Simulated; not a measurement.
## LaGa$_{2}$: stiffness from a series of strains

```xyz
3
Lattice="4.3092 0.0000 0.0000 -2.1546 3.7319 0.0000 0.0000 0.0000 4.4251" Properties=species:S:1:pos:R:3 pbc="T T T"
La    0.0000    0.0000    0.0000
Ga    2.1546    1.2440    2.2125
Ga    0.0000    2.4879    2.2125
```

Atoms are numbered in the order listed.

The cell is a measured one (Crystallography Open Database entry 8101139); the temperature and pressure of the measurement aren't taken into account, and nothing was relaxed.

No spin–orbit coupling, which matters for the heavy atoms here.

Method: DFT, PBEsol, all-electron LAPW, scalar-relativistic.

Numerical set-up: a Γ-centred 11×11×9 k mesh, Fermi–Dirac smearing of 0.05 eV, basis error target 0.5 meV/atom, no spin polarisation.

The strain is applied along the Cartesian axes of the cell as listed (γ is the engineering shear, twice εxy = εyz = εzx). Fractional coordinates are held (clamped ions).

σ is the change of stress from the unstrained cell, whose pressure is -1.87 GPa (positive in compression); in σ tension is positive, so slopes are stress–strain coefficients at that pressure. In a metal the k mesh adds noise.

Only quantities that a quadratic follows smoothly over the whole series are listed; rougher ones are left out.

```tsv
γ	σxy (GPa)	σyz (GPa)
-0.0200	-1.30	-1.11
0.0000	0.00	0.00
0.0100	0.64	0.54
0.0200	1.26	1.08
```

Q: Fit the series and read off the stiffness at zero strain.

A: Least-squares fits y = p0 + p1 x + p2 x² to the rows give σxy (GPa): p1 = 64, p2 = -55; σyz (GPa): p1 = 54.7, p2 = -34.

Q: One run, at γ = -0.0100, is withheld. Predict its row.

A: The fits give -0.64, -0.55; the run gave -0.64, -0.55.

Cost: 5 timed runs behind this (inputs of 3 atoms) needed 2.5 to 10 min of wall time each (median 10 min), on one thread of Arm Neoverse V1. Launch command: `dft run input.yaml --threads 1 --pin off --max-ram 4096MiB --backend cpu --events-out ev --progress --plain --runs-dir out`. The hosts were shared, and the program was a development build.
